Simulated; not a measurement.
input.yaml

```yaml
crystal:
  lattice:
    - [0.0, 3.4808859348, 3.4808859348]
    - [3.4808859348, 0.0, 3.4808859348]
    - [3.4808859348, 3.4808859348, 0.0]
  atoms:
    - { symbol: Li, position: [0.0, 0.0, 0.0] }
    - { symbol: Li, position: [0.25, 0.25, 0.25] }
    - { symbol: In, position: [0.5, 0.5, 0.5] }
    - { symbol: In, position: [0.75, 0.75, 0.75] }
basis:
  ecutwfc: 500
kpoints:
  mp_grid: { grid: [12, 12, 12] }
hamiltonian:
  xc: r2scan
scf:
  occupations: { method: gaussian, width: 0.1 }
output:
  forces: true
  stress: true
  eigenvalues: true
  write_density: true
  write_potential: true
  elf: true
  volumetric_format: npy
```

Launched with
```bash
dft run input.yaml --threads 1 --pin off --max-ram 2560MiB --backend cpu --events-out ev --progress --plain --runs-dir out
```

Computed with DFT r2SCAN, scalar-relativistic, plane waves, PAW.

From the run's log, abridged:

```
Pseudopotentials: kind: paw
Pseudopotential: Li, paw, valence charge 3, recommended cutoff 500 eV (meta_gga)
Pseudopotential: In, paw, valence charge 13, recommended cutoff 500 eV (meta_gga)
Functional definition: r2SCAN
Crystal: 4 atoms, lattice volume = 84.353 Å³
Basis set: ecut = 500 eV, 2109 PW (Γ), exchange–correlation on 144×144×144 points (64 copies of the dense FFT grid, shifted against one another)
Bands: 20, of which v1, the nominal top of the filled ones, is band 16 counted from 1 (15 counted from 0)
Symmetry: 48 space group operations
Space group: Fd-3m (ITA 227), of the structure as read, at distance tolerance 4.4e-5 Å
k-points: 72 of 1728
Initial density: superposition of atomic densities (neutral atoms: chi_scale 0, normalization atom), corrected by the library's trained network
Initial wavefunctions: pseudopotential atomic-orbital guess
Functional: x = r2scan, c = r2scan; τ floored in thin density (d = 2e-4 eV/Å³)
SCF iter   1: F=—  HF=-11635.268522 eV  |F-HF|=—  |Δ(HF+E_count)|=         —  Δρ=6.32e-3  dr2=2.67e-2  dr2_τ=9.77e-3  ethr=1.77e-3  ⟨swp⟩=5.5  Hψ=7160  notcnv=0
SCF iter   2: F=—  HF=-11635.303529 eV  |F-HF|=—  |Δ(HF+E_count)|=   3.50e-2  Δρ=2.65e-3  dr2=8.72e-3  dr2_τ=1.48e-4  ethr=8.34e-5  ⟨swp⟩=2.0  Hψ=3453  notcnv=0  defer=3
SCF iter   3: F=—  HF=-11635.303444 eV  |F-HF|=—  |Δ(HF+E_count)|=   8.57e-5  Δρ=9.55e-4  dr2=2.27e-3  dr2_τ=1.77e-5  ethr=2.72e-5  ⟨swp⟩=2.8  Hψ=2299  notcnv=0  defer=3
SCF iter   4: F=—  HF=-11635.303532 eV  |F-HF|=—  |Δ(HF+E_count)|=   8.80e-5  Δρ=3.65e-4  dr2=2.10e-4  dr2_τ=1.25e-6  ethr=7.08e-6  ⟨swp⟩=2.0  Hψ=1737  notcnv=0  defer=3
SCF iter   5: F=—  HF=-11635.303557 eV  |F-HF|=—  |Δ(HF+E_count)|=   2.57e-5  Δρ=8.36e-5  dr2=4.06e-6  dr2_τ=1.98e-7  ethr=6.57e-7  ⟨swp⟩=3.0  Hψ=2637  notcnv=0  defer=3
SCF iter   6: F=—  HF=-11635.303558 eV  |F-HF|=—  |Δ(HF+E_count)|=   1.04e-6  Δρ=1.32e-5  dr2=1.42e-7  dr2_τ=2.02e-9  ethr=1.27e-8  ⟨swp⟩=3.0  Hψ=2464  notcnv=0  defer=3
SCF iter   7: F=-11635.303559 eV  HF=-11635.303559 eV  |F-HF|=1.16e-8  |Δ(HF+E_count)|=   2.45e-7  Δρ=3.36e-6  dr2=1.14e-8  dr2_τ=8.03e-11  ethr=3.13e-10  ⟨swp⟩=10.0  Hψ=9818  notcnv=0
SCF 1 converged in 7 iterations: F = -11635.303559 eV  dr2 = 1.14e-8
SCF converged after 7 iterations
Free energy (F): -11635.303559 eV
Harris-Foulkes:  -11635.303559 eV  (|F-HF|=1.16e-8)
Internal energy: -11635.300223 eV  (E = F + TS)
E sigma→0 (E₀):  -11635.301891 eV
Entropy (-TS):   -0.003336 eV (-0.834 meV/atom)
Fermi energy:    7.777176 eV
--- Per-component energies (eV) ---
  E_band       = -295.187724
  E_kinetic    = 528.190955
  E_local      = -2811.761150  (includes V_loc(G=0)·N_el)
  E_nonlocal   = 666.055830
  E_hartree    = 1101.912266
  E_xc         = -422.723640
  E_vxc        = -244.129355  (∫ρ·V_xc dr)
  E_paw        = -8410.440446  (= ΣΔE_a)
  E_vpaw       = -654.687803  (= ΣTr[D̂ρ^β])
  E_aug_tail   = -0.000173  (compensation charges beyond the density's cutoff)
  E_vtau       = 17.317213  (kinetic-family band-sum trace: ∫τ·v_τ [+ j·A + Jᵃ·Aᵃ] dr)
  E_ewald      = -2288.464957
  E_core_change = 1.931092  (= ΣΔE_core)
  E_smearing   = -0.003336  (= −TS)
--- Forces (eV/Å), atoms counted from 1 ---
  atom   1  Li     0.00000000     0.00000000     0.00000000
  atom   2  Li     0.00000000     0.00000000     0.00000000
  atom   3  In     0.00000000     0.00000000     0.00000000
  atom   4  In     0.00000000     0.00000000     0.00000000
--- Stress (GPa, compression-positive) ---
       -1.981837       0.000000       0.000000
        0.000000      -1.981837       0.000000
        0.000000       0.000000      -1.981837
  P = ⅓ Tr σ = -1.9818 GPa (-19.818 kbar)
--- Band table (eV; the first three rows and the last of 72) ---
  k-point 0: bands = ["-41.6539", "-41.6408", "-8.0201", "-8.0201", "-8.0201", "-7.9779", "-7.9779", "-7.6615", "-7.6615", "-7.6615", "-7.6062", "-7.6062", "-1.6908", "8.1646", "8.3298", "8.3298", "8.3298", "8.7751", "8.7751", "8.7751"]
  k-point 1: bands = ["-41.6538", "-41.6410", "-8.0287", "-8.0287", "-8.0187", "-7.9667", "-7.9667", "-7.6664", "-7.6664", "-7.6634", "-7.6025", "-7.6025", "-1.6285", "6.9101", "7.9780", "7.9780", "8.3673", "9.1790", "9.1790", "9.9124"]
  k-point 2: bands = ["-41.6533", "-41.6415", "-8.0418", "-8.0418", "-8.0148", "-7.9470", "-7.9470", "-7.6763", "-7.6763", "-7.6684", "-7.5954", "-7.5954", "-1.4434", "5.5449", "7.5636", "7.5636", "8.1883", "9.5904", "9.5904", "11.1216"]
  k-point 71: bands = ["-41.6474", "-41.6474", "-8.0956", "-8.0956", "-7.8899", "-7.8899", "-7.8054", "-7.8054", "-7.7500", "-7.7500", "-7.5402", "-7.5402", "1.3445", "1.3445", "4.3637", "4.3637", "9.7947", "9.7947", "11.0491", "11.0491"]
```

Self-consistency was reached.

Time: 21 s on 1 thread of Arm Neoverse V1 (shared host), peak memory 0.61 GiB.